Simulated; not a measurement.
Input and command of a calculation (plane waves; scalar-relativistic PAW potentials unless the input names others):

```yaml
crystal:
  lattice:
    - [3.0759982064, 0.0, 0.0]
    - [-1.5379991032, 2.6638925888, 0.0]
    - [0.0, 0.0, 5.048]
  atoms:
    - { symbol: Si, position: [0.3333333333, 0.6666666667, 0.0] }
    - { symbol: Si, position: [0.6666666667, 0.3333333333, 0.5] }
    - { symbol: C, position: [0.3333333333, 0.6666666667, 0.385] }
    - { symbol: C, position: [0.6666666667, 0.3333333333, 0.885] }
basis:
  ecutwfc: 420
kpoints:
  mp_grid: { grid: [12, 12, 6] }
hamiltonian:
  xc: lda
scf:
  occupations: { method: fermi_dirac, width: 0.3 }
  n_extra_bands: 0
  max_iter: 80
output:
  forces: true
  eigenvalues: true
  stress: true
```

```bash
dft run input.yaml --threads 2 --pin off --max-ram 5120MiB --backend cpu --events-out ev --progress --plain --runs-dir out
```

Problem. What is wrong with this input?

Solution. The program refuses it, because of too few bands (scf.n_extra_bands: not typed → 0). Also changed, but not at fault: scf.occupations: {"method": "gaussian", "width": 0.05} → {"method": "fermi_dirac", "width": 0.3}. With the sound run's settings it is accepted.

Abridged log:
```
Error: inconsistent input (scf.n_extra_bands, scf.occupations.method): n_bands = 8 leaves no empty band above the 8 bands per channel that the deck's 16 electrons occupy, and the occupations search for the Fermi level (a smearing at a finite width, or tetrahedra): a level found among occupied bands alone can fill a metal as an insulator; raise scf.n_extra_bands until at least 9 bands are solved (omitted, it auto-derives to 13) (see scf.n_extra_bands in the input reference)
```